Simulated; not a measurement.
# What is wrong with this input? (AgCl)

Someone meant to compute AgCl with PBE, plane waves and PAW and wrote this input.

```yaml
crystal:
  lattice:
    - [3.433973, 0.0, 0.0]
    - [0.0, 3.433973, 0.0]
    - [0.0, 0.0, 3.433973]
  atoms:
    - { symbol: Ag, position: [0.0, 0.0, 0.0] }
    - { symbol: Cl, position: [0.5, 0.5, 0.5] }
basis:
  ecutwfc: 420
kpoints:
  mp_grid: { grid: [10, 10, 10] }
hamiltonian:
  xc: pbe
scf:
  occupations: { method: gaussian, width: 0.02 }
  max_iter: 2
  convergence: { accept_max_iter: true }
  initial_density: { chi_scale: 0, normalization: atom }
output:
  forces: true
  stress: true
  eigenvalues: true
```

From the log (HF is the Harris–Foulkes energy, dr2 the density residual in eV):

```text
Warning: output.stress: scf.convergence.accept_max_iter lets an SCF close with its threshold on dr2 unmet. What such a close leaves in the stress no threshold then bounds, and a free energy that looks settled does not show it. To mend it, remove scf.convergence.accept_max_iter
Pseudopotential: Ag, paw, valence charge 19, recommended cutoff 420 eV (normal)
Pseudopotential: Cl, paw, valence charge 7, recommended cutoff 420 eV (normal)
Crystal: 2 atoms, lattice volume = 40.494 Å³
Basis set: ecut = 420 eV, 751 PW (Γ), exchange–correlation on 48×48×48 points (8 copies of the dense FFT grid, shifted against one another)
Bands: 17, of which v1, the nominal top of the filled ones, is band 13 counted from 1 (12 counted from 0)
Symmetry: 48 space group operations
Space group: Pm-3m (ITA 221), of the structure as read, at distance tolerance 3.4e-5 Å
k-points: 56 of 1000
Initial density: superposition of atomic densities
SCF iter   1: HF=-8670.925970 eV  Δρ=3.12e-2  dr2=9.08e-1
SCF iter   2: F=-8670.507273 eV  HF=-8670.678546 eV  Δρ=2.42e-2  dr2=2.01e-1
stopped at the declared iteration budget: scf.max_iter = 2 spent with dr2 = 2.0e-1 eV against the standard gate 1.0e-7 eV (scf.convergence.accept_max_iter; the run is reported unconverged — every observable carries the unconverged density's error)
SCF 1 stopped at its iteration budget after 2 iterations (unconverged): F = -8670.507273 eV  dr2 = 2.01e-1
SCF stopped at the declared iteration budget after 2 iterations (unconverged)
Free energy (F): -8670.507273 eV
E sigma→0 (E₀):  -8670.507273 eV
Fermi energy:    8.700957 eV
--- Forces (eV/Å), atoms counted from 1 ---
  atom   1  Ag     0.00000000     0.00000000    -0.00000000
  atom   2  Cl    -0.00000000    -0.00000000    -0.00000000
--- Stress (GPa, compression-positive) ---
       -0.273643       0.000000       0.000000
        0.000000      -0.273643       0.000000
        0.000000       0.000000      -0.273643
  P = ⅓ Tr σ = -0.2736 GPa (-2.736 kbar)
```

Question: What is wrong, and how is it cured?

Answer: The fault is an unconverged density accepted at the iteration limit. The numbers come from a density that isn't self-consistent. The cure is a higher limit and no acceptance.

Mended input, as a difference (which also takes the starting density of the reference run):

```diff
 scf:
-  max_iter: 2
-  convergence: { accept_max_iter: true }
-  initial_density: { chi_scale: 0, normalization: atom }
```

The mended run converges, with a pressure of -0.13 GPa, a gap on the mesh of 0.57 eV.

This CsCl-type form isn't the usual stable structure of the compound.

Timing: of two timed runs behind this (inputs of 2 atoms; 1 unconverged or failed), the shorter lasted 0.81 s of wall time and the longer 0.99 s, on 2 threads (processor not recorded). The program was a development build.
